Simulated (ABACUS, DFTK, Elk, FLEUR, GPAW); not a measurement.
# Ag: energy against volume and a worked fit

The structure is cubic, space group Fm-3m (No. 225). The conventional cell has a = 4.085 Å, b = 4.085 Å, c = 4.085 Å, α = 90.00°, β = 90.00°, γ = 90.00°. Ag (site symmetry m-3m) is surrounded by 12 Ag at 2.89 Å.

The cell was scaled at fixed shape and fractions and run with ABACUS, PseudoDojo NC SR 0.4.1 PBEsol standard, plane waves, cutoff 1116 eV; PBEsol, k mesh 11 × 11 × 11 on the cell of 1 atom, fermi-dirac occupations of 0.05 eV, no spin polarisation, no spin-orbit coupling. Energies are those that the program minimises, any entropy of the smearing included. For a metal such a mesh isn't converged to the digits shown.

| V (Å³/atom) | energy over the lowest row (meV/atom) |
| --- | --- |
| 16.0252 | 8.27 |
| 16.3662 | ? |
| 16.7071 | 0.00 |
| 17.0481 | 3.86 |
| 17.3890 | 12.11 |
| 17.7300 | 24.17 |
| 18.0710 | 39.46 |

Fit the third-order Birch-Murnaghan form, give V0, B0 and B′, and predict the energy left open.

With y = (V0/V)^(2/3), E = E0 + (9 V0 B0/16) [(y - 1)³ B′ + (y - 1)² (6 - 4y)]. Least squares through the rows shown give V0 = 16.6113 Å³/atom, E0 = -0.21 meV, B0 = 120.8 GPa (1 eV/Å³ = 160.218 GPa) and B′ = 6.03, with a largest miss of 0.01 meV. At V = 16.3662 the form with these constants gives 1.20 meV; the run gave 1.22 meV an atom. Other set-ups at this level, from all their volumes (Å³/atom, GPa): DFTK, PseudoDojo SR PBEsol 0.4.1 standard (PBEsol): V0 16.610, B0 120.8; Elk, all-electron APW+lo, large basis: V0 16.596, B0 120.2; FLEUR, all-electron, FLAPW: V0 16.604, B0 120.6; GPAW, PAW data sets generated for this functional: V0 16.615, B0 119.3. Measured volume: 17.05 Å³/atom (arxiv:1608.01376), so the fit lies -2.6 % from it. The runs are for a static lattice.

Wall times, where recorded: PBEsol equation of state in GPAW, 72 s on one thread. The hosts were shared with other jobs.
